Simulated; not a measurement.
# LaSb under changes of volume

One of the cells (34.170 Å³/atom); the others are scaled copies at fixed shape and fractional positions:

```
La Sb
1.0
     0.00000    3.24500    3.24500
     3.24500    0.00000    3.24500
     3.24500    3.24500    0.00000
La Sb
1 1
Direct
  0.00000 0.00000 0.00000
  0.50000 0.50000 0.50000
```

- Program: an electronic-structure code
- Functional: PBE
- Potentials or basis: built-in PAW
- Cutoff: 420 eV (not typed: the program's choice for these potentials)
- k mesh: 7 × 7 × 7
- Occupations: fermi-dirac, width 0.05 eV
- Spin: no spin polarisation

```csv
volume (Å³/atom),energy over the lowest point (meV/atom),pressure (GPa)
32.120,48.29,5.6
32.803,27.60,4.1
33.487,13.04,2.7
34.170,4.03,1.5
34.853,0.00,0.4
35.537,0.44,-0.6
36.220,?,?
```

Problem. What does the run at 36.220 Å³/atom give?

Solution. Energy over the lowest point 4.94 meV/atom; pressure -1.5 GPa.

Worked out: A Birch-Murnaghan fit of order 3 (a polynomial in V^(-2/3)) to the other rows has its minimum at 35.12 Å³/atom with B0 = V·E''(V) = 52 GPa and B' = 4.4. It gives 4.92 meV/atom at 36.220 Å³/atom, against the run's 4.94, and -dE/dV = -1.5 GPa, against -1.5.

Energies are extrapolated to zero smearing.

Cost: 7 timed runs behind this (PBE single point; inputs of 2 atoms) took 1.3 to 2.2 s of wall time each (median 1.9 s), on one thread of Intel Xeon at 2.3 GHz. Launch command: `dft run input.yaml --threads 1 --pin off --max-ram 3584MiB --backend cpu --events-out ev --progress --plain --runs-dir out`. The hosts were shared, so the times are rough. The program was a development build.
